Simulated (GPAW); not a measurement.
PtSe2 (Sudovikovite):

```
CELL_PARAMETERS angstrom
3.72400 0.00000 0.00000
-1.86200 3.22508 0.00000
0.00000 0.00000 5.06200
ATOMIC_POSITIONS crystal
Pt 0.00000 0.00000 0.00000
Se 0.66667 0.33333 0.75000
Se 0.33333 0.66667 0.25000
```

```yaml
Program: GPAW 26.7.0
Task: relaxation of cell and atoms
Functional: PBEsol
Dispersion: D3(BJ)
Potentials_or_basis: PAW data sets generated in the run's folder for this functional
Cutoff: 600 eV
Basis: pw
k_mesh: 7 × 7 × 5
Occupations: fermi-dirac, width 0.05 eV
Spin: no spin polarisation
```

At the start: pressure -1.3 GPa; volume 20.27 Å³/atom.

Question: How do energy, volume and symmetry change on relaxing?

Answer: Over 11 steps the energy falls by 31.4 meV/atom and the volume is 18.75 Å³/atom (-7.5 %); space group P-3m1 (No. 164, to 0.05 Å).

The path:
| step | energy change (eV) | largest force (eV/Å) | pressure (GPa) | volume (Å³) |
| --- | --- | --- | --- | --- |
| 1 | 0.0000 | 0.3870 | -1.32 | 60.80 |
| 2 | -0.0057 | 0.3523 | -1.41 | 60.65 |
| 3 | -0.0573 | 0.3357 | -1.37 | 57.35 |
| 4 | -0.0630 | 0.1751 | -1.10 | 57.68 |
| 5 | -0.0688 | 0.0444 | -0.34 | 57.51 |
| 6 | -0.0768 | 0.1122 | 1.16 | 56.77 |
| 7 | -0.0816 | 0.1359 | 1.83 | 56.21 |
| 8 | -0.0875 | 0.1003 | 1.95 | 55.74 |
| 9 | -0.0922 | 0.0433 | 1.19 | 55.75 |
| 10 | -0.0940 | 0.0098 | 0.26 | 56.10 |
| 11 | -0.0941 | 0.0018 | 0.02 | 56.24 |

Final structure:
```xyz
3
Lattice="3.7370 0.0000 0.0000 -1.8685 3.2363 0.0000 0.0000 0.0000 4.6501" Properties=species:S:1:pos:R:3 pbc="T T T"
Pt    0.0000    0.0000    0.0000
Se    1.8685    1.0788    3.3877
Se    0.0000    2.1576    1.2624
```

Caveat: the real-space grid changes only in steps as the cell moves; pairwise dispersion overbinds metals, which lowers pressure and volume.

The PBEsol+D3(BJ) cell relaxation behind this (3 atoms in its input) needed 4.9 min of wall time on one thread of Arm Neoverse V2. The host was shared, so the time is rough.
